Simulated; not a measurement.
Field gradients of RbCa2Ta3O10 from run to run

Cell of run 1: a structure deposited in the COD, atoms as given.

Space group P4/mmm (No. 123); a = 3.8573, c = 15.0440 Å.

```
site  Wyckoff  site symmetry       x       y       z
  Rb       1d          4/mmm  0.5000  0.5000  0.5000
  Ca       2h            4mm  0.5000  0.5000  0.1460
 Ta4       1a          4/mmm  0.0000  0.0000  0.0000
 Ta5       2g            4mm  0.0000  0.0000  0.2835
  O7       2g            4mm  0.0000  0.0000  0.4040
  O9       4i           2mm.  0.0000  0.5000  0.2640
 O13       2f           mmm.  0.0000  0.5000  0.0000
 O15       2g            4mm  0.0000  0.0000  0.1220
```

One atom of each set is listed.

Relaxed positions (PBE, cell held):

Rb (0.5000, 0.5000, 0.5000)
Ca (0.5000, 0.5000, 0.1508)
Ta4 (0.0000, 0.0000, 0.0000)
Ta5 (0.0000, 0.0000, 0.2857)
O7 (0.0000, 0.0000, 0.4044)
O9 (0.0000, 0.5000, 0.2555)
O13 (0.0000, 0.5000, 0.0000)
O15 (0.0000, 0.0000, 0.1306)

All runs are DFT with the program (plane waves and PAW, scalar-relativistic unless spin–orbit coupling is named, Γ-centred meshes, Fermi–Dirac smearing where given) in this cell.

Run 1: PBE, atoms as given; 420 eV, 5×5×2 k-points, smearing 0.02 eV.
Run 2: PBE, atoms relaxed; 420 eV, 5×5×2 k-points, smearing 0.02 eV.
Run 3: r2SCAN, at the relaxed atoms; 500 eV, 5×5×2 k-points, smearing 0.02 eV.

| run | Ta4 V_zz (η) | Ta5 V_zz (η) | O7 V_zz (η) | O15 V_zz (η) |
| --- | --- | --- | --- | --- |
| 1 | -42.7 (0.00) | 25.2 (0.00) | -2.78 (0.00) | -2.72 (0.00) |
| 2 | 1.96 (0.00) | -3.05 (0.00) | -4.51 (0.00) | -0.32 (0.00) |
| 3 | ? | ? | ? | ? |

V_zz in 10²¹ V/m²; 4 of the 8 sets of like atoms are followed.

Question: Estimate the row of run 3.

Answer: Ta4: 1.49 (0.00); Ta5: -1.07 (0.00); O7: -4.42 (0.00); O15: -0.22 (0.00). It lies nearest to run 2, from whose tensors on these sites it differs by 1.98 at most (largest principal value of the difference, on Ta5). Taken one at a time, the positions of the atoms (as given or relaxed) move the tensors on these sites by up to 44.61 (largest principal value of the change, on Ta4), the functional (r2SCAN with its higher cutoff) by 1.98 (Ta5).

Without spin–orbit coupling the gradients at and beside Ta can be off by some per cent, at some sites by more. With these PAW files V_zz is typically within 2 to 3 % of all-electron values, but misses above 10 % occur on Ta. The database positions were far from equilibrium, so the relaxed structure may not be the compound's real one. In runs 1, 3 the atoms aren't at the calculated equilibrium (largest force 5.0, 0.58 eV/Å). The cell isn't the equilibrium one in runs 1, 2 (calculated pressure 11, 7 GPa), and the entry's cell may itself be off. Run 1: The database positions are far from the calculated equilibrium, so these values describe the entry as written and may be far from the real compound's.

Timing: 3 timed runs behind this (inputs of 16 atoms) needed 8.8 to 25 s of wall time each, on one thread of AMD EPYC 9R45 (Zen 5). Launch command: `dft run input.yaml --threads 1 --pin off --max-ram 2560MiB --backend cpu --events-out ev --progress --plain --runs-dir out`. The hosts were shared with other jobs. The program was a development build.
